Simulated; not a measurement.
Method: DFT PBE, scalar-relativistic, plane waves, PAW. Settings: cutoff 420 eV, Γ-centred meshes spaced at most about 0.3 Å⁻¹, and about 0.25 Å⁻¹ or finer for metals (2π included), Gaussian smearing. No spin polarisation.

All energies are static (0 K, no zero-point motion).

Two forms of PdRh were relaxed alike.

A.

```yaml
crystal:
  lattice:
    - [2.75593, 0.00000, 0.00000]
    - [0.00000, 2.75593, 0.00000]
    - [0.00000, 0.00000, 3.86194]
  atoms:
    - { symbol: Pd, position: [0.00000, 0.00000, 0.00000] }
    - { symbol: Rh, position: [0.50000, 0.50000, 0.50000] }
```

B.

```yaml
crystal:
  lattice:
    - [1.37507, 0.79389, 4.47270]
    - [-1.37507, 0.79389, 4.47270]
    - [0.00000, -1.58779, 4.47270]
  atoms:
    - { symbol: Pd, position: [0.00000, 0.00000, 0.00000] }
    - { symbol: Rh, position: [0.50000, 0.50000, 0.50000] }
```

Task: Which arrangement of the elements on these sites is preferred, and by what margin?

Result: B is lower, by 22 meV/atom. The two share one framework of sites and differ in which element sits where. A has the CuAu (L1_0) type, space group P4/mmm (No. 123), 14.7 Å³/atom and no gap on its mesh; B has the CuPt (L1_1) type, space group R-3m (No. 166), 14.6 Å³/atom and no gap. Counting all near atoms (those within 1.25 times the shortest distance at each site), A and B both have Pd 12, Rh 12. Even the lower one lies +0.08 eV/atom against the reference forms of the elements (uncorrected), so neither is stable at this level. In A, Pd is surrounded by 8 Rh at 2.74 Å and 4 Pd at 2.76 Å; around Rh lie 8 Pd at 2.74 Å and 4 Rh at 2.76 Å. In B, around Pd lie 6 Rh at 2.74 Å and 6 Pd at 2.75 Å; Rh has 6 Pd at 2.74 Å and 6 Rh at 2.75 Å. Origin: A, invented; B, reached from a Materials Project cell.

For metals, differences of a few meV/atom aren't resolved. Cells relaxed within their symmetry can be saddle points.
